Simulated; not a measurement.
A 5-atom cell of BaCu2Se2 started from a crystallographic database, relaxed with r2SCAN. The symmetry is I4/mmm (No. 139, tetragonal); a = 4.037 Å, c = 13.191 Å in the conventional setting, 21.50 Å³ an atom. Around Ba lie 8 Se at 3.39 Å; around Cu lie 4 Se at 2.50 Å; around Se lie 4 Cu at 2.50 Å and 4 Ba at 3.39 Å.

```
CELL_PARAMETERS angstrom
-2.01868 2.01868 6.59568
2.01868 -2.01868 6.59568
2.01868 2.01868 -6.59568
ATOMIC_POSITIONS crystal
Ba 0.00000 0.00000 0.00000
Cu 0.75000 0.25000 0.50000
Cu 0.25000 0.75000 0.50000
Se 0.36206 0.36206 0.00000
Se 0.63794 0.63794 0.00000
```

4 runs of the program on this cell differ in the functional (and in the settings that go with it). Levels are in eV from each run's valence top; v1 is the last filled band, c1 the first empty one.

Run A, mean stress +1.0 GPa (compression positive):
```tsv
point	v2	v1	c1	c2
Γ	-0.14	0.00	1.23	2.05
X	-1.92	-1.82	2.75	3.99
P	-1.86	-1.86	3.50	3.66
N	-1.09	-0.59	2.07	3.18
M	-0.25	-0.25	1.32	2.60
S	-0.77	-0.48	1.82	2.88
```

Run B, mean stress +1.2 GPa (compression positive):
```tsv
point	v2	v1	c1	c2
Γ	-0.01	0.00	0.45	1.01
X	-1.20	-1.14	1.94	2.93
P	-1.17	-1.17	2.69	2.72
N	-0.81	-0.37	1.27	2.22
M	-0.10	-0.10	0.57	1.83
S	-0.51	-0.29	1.01	1.89
```

Run C, mean stress 0.0 GPa (compression positive):
```tsv
point	v2	v1	c1	c2
Γ	-0.01	0.00	0.70	1.56
X	-1.17	-1.11	2.28	3.26
P	-1.14	-1.14	2.98	3.12
N	-0.79	-0.38	1.54	2.59
M	-0.10	-0.10	0.80	2.15
S	-0.50	-0.30	1.30	2.28
```

Run D, mean stress +1.0 GPa (compression positive):
```tsv
point	v2	v1	c1	c2
Γ	-0.14	0.00	1.87	2.69
X	-1.98	-1.88	3.42	4.68
P	-1.92	-1.92	4.19	4.35
N	-1.13	-0.60	2.74	3.86
M	-0.27	-0.27	1.99	3.28
S	-0.79	-0.49	2.47	3.55
```

Task: Match the runs to PBE, r2SCAN, HSE06, PBE0.

Result: A is HSE06, B is PBE, C is r2SCAN, D is PBE0. In order of the gap: PBE 0.45, r2SCAN 0.70, HSE06 1.23, PBE0 1.87 eV. The stress vanishes for r2SCAN, which relaxed the cell.

No spin polarisation and no zero-point or thermal motion.

The runs are scalar-relativistic, without spin-orbit coupling.

The program warns that its thresholds are loose for a hybrid's stress.

Wall-clock times with 5 atoms in the input: PBE band structure, 22 s on 2 threads; r2SCAN single point, 36 s on 2 threads; PBE relaxation, 38 s on 2 threads; r2SCAN relaxation, 72 s on 2 threads; HSE06 single point, 2.8 min on one NVIDIA H100 GPU, with 2 threads; PBE0 single point, 3.2 min on one NVIDIA H100 GPU, with 2 threads. They ran on 2 threads of AMD EPYC 7R13 (Zen 3), plus one NVIDIA H100 GPU for 2 of the runs. This isn't a like-for-like benchmark. The hosts were shared with other jobs. The program was a development build.
